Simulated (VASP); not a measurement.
Here is a VASP 6.6.1 calculation.

INCAR

```
ALGO     = Fast           # electronic algorithm
EDIFF    = 1E-7           # SCF threshold, eV
ENCUT    = 300            # plane-wave cutoff, eV
GGA      = PS             # functional
ISIF     = 2              # what is computed and relaxed
ISMEAR   = 0              # smearing method
LASPH    = T              # aspherical terms in the spheres
LCHARG   = F              # write CHGCAR
LREAL    = F              # projectors in reciprocal space
LWAVE    = F              # write WAVECAR
NBANDS   = 16             # bands
NELM     = 80             # most SCF steps
PREC     = Accurate       # precision mode
SIGMA    = 0.1            # smearing width, eV
```

The input KPOINTS:

```
k-points
0
Gamma
  10 10 10
```

The input POSCAR:

```
ScS
1.0
    0.0000000000      2.5830000000      2.5830000000
    2.5830000000      0.0000000000      2.5830000000
    2.5830000000      2.5830000000      0.0000000000
Sc S
1 1
Direct
    0.5000000000      0.5000000000      0.5000000000
    0.0000000000      0.0000000000      0.0000000000
```

Potentials or basis: VASP PAW PBE potentials, release 64 (Sc_sv, S).

The run is started by

```sh
$ cat potpaw_PBE.64/Sc_sv/POTCAR potpaw_PBE.64/S/POTCAR > POTCAR
$ mpirun -np 1 vasp_std > vasp.out
```

Question: Estimate the pressure.

Answer: -1.4 GPa.

Question: Predict the band gap on the k mesh.

Answer: None (metal or under the smearing width).

Caveat: the cutoff is under 1.25 times the usual one of these potentials, so pressure, stress and relaxed cells hold a basis-set (Pulay) error; the PAW data sets were made with another functional, which shifts forces and pressure a little.

Timing: the PBEsol single point behind this (2 atoms in its input) needed 20 s of wall time on one MPI rank of Intel Xeon Platinum 8375C (Ice Lake). The host was shared with other jobs.
